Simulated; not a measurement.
A plane-wave DFT run (scalar-relativistic PAW potentials unless the input names others): input and command.

```yaml
crystal:
  lattice:
    - [3.1541811833, 0.0, 0.0]
    - [-1.5770905917, 2.7316010329, 0.0]
    - [0.0, 0.0, 11.7815441528]
  atoms:
    - { symbol: W, position: [0.3333333333, 0.6666666667, 0.75] }
    - { symbol: W, position: [0.6666666667, 0.3333333333, 0.25] }
    - { symbol: S, position: [0.3333333333, 0.6666666667, 0.1168302177] }
    - { symbol: S, position: [0.6666666667, 0.3333333333, 0.6168302177] }
    - { symbol: S, position: [0.3333333333, 0.6666666667, 0.3831697823] }
    - { symbol: S, position: [0.6666666667, 0.3333333333, 0.8831697823] }
basis:
  ecutwfc: 420
kpoints:
  mp_grid: { grid: [12, 12, 4] }
hamiltonian:
  xc: pbe
  dispersion: d3bj
scf:
  max_iter: 80
output:
  forces: true
  eigenvalues: true
  stress: true
```

```bash
dft run input.yaml --threads 1 --pin off --max-ram 2560MiB --backend cpu --events-out ev --progress --plain --runs-dir out
```

**Question.** What is wrong with this input?

**Answer.** The program refuses it, because of no occupation method (scf.occupations: {"method": "gaussian", "width": 0.02} → not typed). With the sound run's settings it is accepted.

Abridged log:
```
Error: YAML parse error: `scf.occupations.method` is required: fixed only where the cell keeps a band gap throughout the run, explicit beside scf.occupations.values (under evaluate: without them), else a smearing such as fermi_dirac (scf.occupations.width is optional; its entry in the input reference gives the default)
```